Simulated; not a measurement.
## BW: the effect of functional

BW:

```
W B
1.0
     1.57030   -4.21265    0.00000
     1.57030    4.21265    0.00000
     0.00000    0.00000    3.07435
W B
2 2
Direct
  0.14461 0.85539 0.25000
  0.85539 0.14461 0.75000
  0.43898 0.56102 0.25000
  0.56102 0.43898 0.75000
```

The cell comes from a database or a generator and needn't be the stable form of this composition.

The cell isn't the ideal one: volume scaled by 0.98.

Alike in all runs:

| Quantity | Value |
| --- | --- |
| Program | unnamed code |
| Task | single point |
| Potentials or basis | built-in PAW |
| k mesh | 9 × 9 × 9 |
| Occupations | fermi-dirac, width 0.05 eV |
| Spin | no spin polarisation |

```csv
functional,cutoff,pressure (GPa),largest force (eV/Å)
LDA,420 eV (not typed: the program's choice for these potentials),-2.9,0.04
PBEsol,420 eV (not typed: the program's choice for these potentials),?,?
r2SCAN,500 eV (not typed: the program's choice for these potentials),6.4,0.06
```

What does the run with functional PBEsol give?

Pressure 3.4 GPa; largest force 0.07 eV/Å.

Caveats: the PAW data sets come from PBE, with cores solved anew for the run's functional, which leaves a small shift of forces and pressure.

Runs at the PBE level aren't shown here.

Wall times with 4 atoms in the input: LDA single point, 4.8 s; PBEsol single point, 6.6 s; r2SCAN single point, 12 s. They ran on one thread of Intel Xeon at 2.3 GHz. The times give a sense of scale, and aren't a controlled comparison. The hosts were shared, so the times are rough. The program was a development build.
